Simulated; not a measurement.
## Light or heavy electrons for an n-channel?

Plane-wave DFT, PBE, scalar-relativistic PAW potentials, cutoff 420 eV, no spin-orbit coupling; no spin polarisation. Relaxed crystals whose conduction band edge is a single valley at Γ; masses by central differences along the Cartesian axes of the standard setting.

```csv
crystal,gap (eV),gap kind,m_x,m_y,m_z (mₑ)
AlN (P6_3mc),4.03,direct,0.296,0.296,0.282
MgO (Fm-3m),4.46,direct,0.337,0.337,0.337
InP (F-43m),0.44,direct,0.039,0.039,0.039
GaP (P6_3mc),1.29,direct,0.126,0.126,1.17
ZnO (P6_3mc),0.74,direct,0.137,0.137,0.138
```

Task: Take a film 7 nm thick, normal along z, current along x, at 300 K. Work out the injection velocity, the density-of-states capacitance and the confinement shift.

Result: For a non-degenerate gas v_T = √(2k_BT/πm_x) = 5.38×10⁶ cm/s ÷ √(m_x/mₑ); one valley with both spins has C_Q = e²√(m_x m_y)/πħ² = 66.9 μF/cm² × √(m_x m_y)/mₑ; hard walls lift the first subband by ħ²π²/(2m_z t²) = 376 meV nm² ÷ (t² m_z/mₑ).
```csv
crystal,v_T (10⁷ cm/s),C_Q (μF/cm²),shift (meV)
AlN (P6_3mc),0.99,19.8,27
MgO (Fm-3m),0.93,22.5,23
InP (F-43m),2.72,2.6,197
GaP (P6_3mc),1.52,8.4,7
ZnO (P6_3mc),1.45,9.2,56
```

Task: With a gate oxide of 1 nm equivalent thickness (3.45 μF/cm²), which gives the most current per gate overdrive in the ballistic limit?

Result: The gate capacitance is the series value C_G = 1/(1/C_ox + 1/C_Q), and the current goes as C_G v_T: InP (F-43m) 1.00, GaP (P6_3mc) 0.92, ZnO (P6_3mc) 0.90, AlN (P6_3mc) 0.72, MgO (Fm-3m) 0.69 (relative). For an isotropic mass C_G v_T peaks where C_Q = C_ox, at about 0.05 mₑ. This measure doesn't part those within 10 % of the top value: InP (F-43m), GaP (P6_3mc), ZnO (P6_3mc). C_Q is the degenerate value and v_T the non-degenerate one; at high drain bias only forward-going states fill, which halves C_Q, while degeneracy raises the velocity, so values within about 10 % of each other aren't ranked. Scattering and the charge centroid are left out, and so are side valleys, which confinement lifts less and can make the lowest. Members with gaps over 3 eV here are hard to dope and contact. Where the shift is under 25 meV (MgO (Fm-3m), GaP (P6_3mc)) higher subbands (the second lies three shifts above the first) fill in part at 300 K, so C_Q is larger than given. Where the shift is over a third of the gap (InP (F-43m)) the band isn't parabolic that far up, so the true shift is smaller and the mass larger. Semilocal functionals give gaps too small and so, as a rule, masses too light.

Cost: about 4.2 core-minutes for the runs cited, on Arm Neoverse V2, AMD EPYC 9R45 (Zen 5), Arm Neoverse V1 (shared hosts).